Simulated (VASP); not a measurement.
Here is a VASP 6.6.1 calculation.

File INCAR:

```
SYSTEM = InAs
PREC     = Accurate       ! precision mode
ENCUT    = 600            ! plane-wave cutoff, eV
EDIFF    = 1E-6           ! SCF threshold, eV
ISMEAR   = -1             ! smearing method
SIGMA    = 0.05           ! smearing width, eV
LREAL    = .False.        ! projectors in reciprocal space
LASPH    = .True.         ! aspherical terms in the spheres
NELM     = 60             ! most SCF steps
ALGO     = Normal         ! electronic algorithm
ISIF     = 3              ! what is computed and relaxed
LWAVE    = .False.        ! write WAVECAR
LCHARG   = .False.        ! write CHGCAR
GGA      = PS             ! functional
LUSE_VDW = .True.       
IVDW_NL  = 2            
BPARAM   = 20.0         
CPARAM   = 0.0093       
IBRION   = 2              ! ionic algorithm
NSW      = 60             ! ionic steps
EDIFFG   = -0.02          ! ionic threshold
```

The input KPOINTS:

```
regular mesh
0
Gamma
  7 7 4
  0 0 0
```

The input POSCAR:

```
InAs
1.0
    4.3113997005      0.0000000000      0.0000000000
   -2.1556998503      3.7337816665      0.0000000000
    0.0000000000      0.0000000000      7.0887855800
In As
2 2
Direct
    0.3333333333      0.6666666667      0.0005881400
    0.6666666667      0.3333333333      0.5005881400
    0.3333333333      0.6666666667      0.3749118600
    0.6666666667      0.3333333333      0.8749118600
```

Potentials or basis: VASP PAW PBE potentials, release 64 (In_d, As).

Launch:

```console
$ cat potpaw_PBE.64/In_d/POTCAR potpaw_PBE.64/As/POTCAR > POTCAR
$ mpirun -np 1 vasp_std > vasp.out
```

(1) Predict the relaxed cell.

(2) Predict the space group after relaxing (to 0.05 Å).

(3) Predict the band gap on the k mesh.

Results:

(1) a = 4.290 Å, b = 4.290 Å, c = 7.050 Å, α = 90.00°, β = 90.00°, γ = 120.00°.

(2) P6_3mc (No. 186).

(3) none (metal or under the smearing width).

Caveat: this crystal is a semiconductor, whose small gap the functional closes, so the metal is an error of the method.

The VASP run behind this (4 atoms in its input) needed 4.1 min of wall time on one MPI rank of AMD EPYC 9R45 (Zen 5). The host was shared, so the time is rough.
